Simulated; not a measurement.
**Energy against total moment in Sr2RuO4**

System: Sr2RuO4, a measured crystal structure (space group I4/mmm); the cell holds 7 atoms. Source: COD entry 1526905; the sample's temperature and pressure aren't taken into account, and it need not be the stable phase.

```yaml
crystal:
  lattice:
    - [-1.94335, 1.94335, 6.37365]
    - [1.94335, -1.94335, 6.37365]
    - [1.94335, 1.94335, -6.37365]
  atoms:
    - { symbol: O, position: [0.00000, 0.50000, 0.50000] }
    - { symbol: O, position: [0.50000, 0.00000, 0.50000] }
    - { symbol: Sr, position: [0.35380, 0.35380, 0.00000] }
    - { symbol: Sr, position: [0.64620, 0.64620, 0.00000] }
    - { symbol: Ru, position: [0.00000, 0.00000, 0.00000] }
    - { symbol: O, position: [0.16250, 0.16250, 0.00000] }
    - { symbol: O, position: [0.83750, 0.83750, 0.00000] }
```

Numbers behind element symbols give the atom's place in this list.

All numbers below come from DFT, PBE, PAW, plane waves, scalar-relativistic in a development build ahead of 0.2.0.

```yaml
plane_wave_cutoff: 420 eV
k_point_mesh: 5×5×7 (Γ-centred)
occupations: Gaussian smearing, 0.1 eV
valence_electrons: 60
```

The total moment includes the space between the atomic spheres.

A small moment in a metal is sensitive to the mesh and the smearing.

For a metal this mesh leaves errors of several meV/atom. The mesh has less symmetry than the lattice, which lowers the symmetry of the run.

Each run fixes N↑ − N↓ and starts with that moment spread in parallel over the Ru atoms; no search for lower states follows. F is the free energy per cell, and F(lowest) that of the lowest run, the runs with a free moment included. Each row is one local solution, which need not be the lowest state at that M. The run at M = 0 starts without moments and gives the spin-unpolarised solution. The cell holds one magnetic atom, so only parallel order fits; orders in a larger cell may lie lower.

The run at M = 0.85 μB took 13 s on 2 threads of x86-64 server CPU (shared host), peak memory 0.61 GiB.

| fixed M (μB/cell) | F − F(lowest) (meV/cell) | moments of Ru5 (μB) |
| --- | --- | --- |
| 0.00 | 8 | 0.00 |
| 0.21 | 6 | 0.11 |
| 0.43 | 2 | 0.23 |
| 0.64 | 0 | 0.34 |
| 0.85 | ? | ? |
| 1.07 | 5 | 0.56 |
| 1.28 | 12 | 0.67 |
| 1.50 | ? | ? |
| 1.71 | 35 | 0.90 |

Problem. Fill in the row for M = 0.85 μB.

Solution. 1 meV; moments Ru5 0.45 μB.

Problem. Fill in the row for M = 1.50 μB.

Solution. 22 meV; moments Ru5 0.79 μB.

With the constraint released: “usual moment, free total moment [Ru5 2.00 μB]” ends at 0.68 μB, 0 meV; “usual moment scaled by 0.1, free total moment [Ru5 0.20 μB]” ends at 0.68 μB, 0 meV.
